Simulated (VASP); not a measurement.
Set up this calculation in VASP 6.6.1, as the native input.

```yaml
Task: relaxation of the atoms
Functional: RPBE
Potentials_or_basis: VASP PAW PBE potentials, release 64 (Pt, Au)
Cutoff: 520 eV
k_mesh: 8 × 8 × 1
Occupations: fermi-dirac, width 0.05 eV
Spin: no spin polarisation
Dipole_correction: yes
Atoms_held_fixed_from_0: "[0, 3, 1]"
Further_INCAR_settings: ALGO = Normal; EDIFF = 1e-06; IBRION = 2; EDIFFG = -0.02; NSW = 40
```

The structure of PtAu lies in POSCAR:

```
PtAu
1.0
    2.8192956260      0.0000000000      0.0000000000
   -1.4096478130      2.4415816329      0.0000000000
    0.0000000000      0.0000000000     26.8835143118
Pt Au
3 3
Selective dynamics
Direct
    0.3333333333      0.6666666667      0.2789813829  F F F
    0.0000000000      0.0000000000      0.4557962766  F F F
    0.6666666667      0.3333333333      0.6326111703  T T T
    0.6666666667      0.3333333333      0.3673888297  F F F
    0.3333333333      0.6666666667      0.5442037234  T T T
    0.0000000000      0.0000000000      0.7210186171  T T T
```

The input as run:

INCAR

```
SYSTEM = PtAu
  PREC = Accurate
  ENCUT = 520
  EDIFF = 1E-6
  ISMEAR = -1
  SIGMA = 0.05
  LREAL = .False.
  LASPH = .True.
  NELM = 60
  ALGO = Normal
  ISIF = 2
  LWAVE = .False.
  LCHARG = .False.
  LDIPOL = .True.
  IDIPOL = 3
  DIPOL = 0.5 0.5 0.500
  GGA = RP
  IBRION = 2
  NSW = 40
  EDIFFG = -0.02
```

KPOINTS

```
regular mesh
0
Gamma
  8 8 1
  0 0 0
```

Potentials or basis: VASP PAW PBE potentials, release 64 (Pt, Au).

The run is started by

```console
$ cat potpaw_PBE.64/Pt/POTCAR potpaw_PBE.64/Au/POTCAR > POTCAR
$ mpirun -np 1 vasp_std > vasp.out
```

It gave:

The energy gained by relaxing is 7.0 meV/atom. The ionic steps are 11 and the band gap on the k mesh is none (metal or under the smearing width).

It took 16 min on 1 thread of Intel(R) Xeon(R) Platinum 8488C (Sapphire Rapids), on a shared host, peak memory 0.37 GiB.
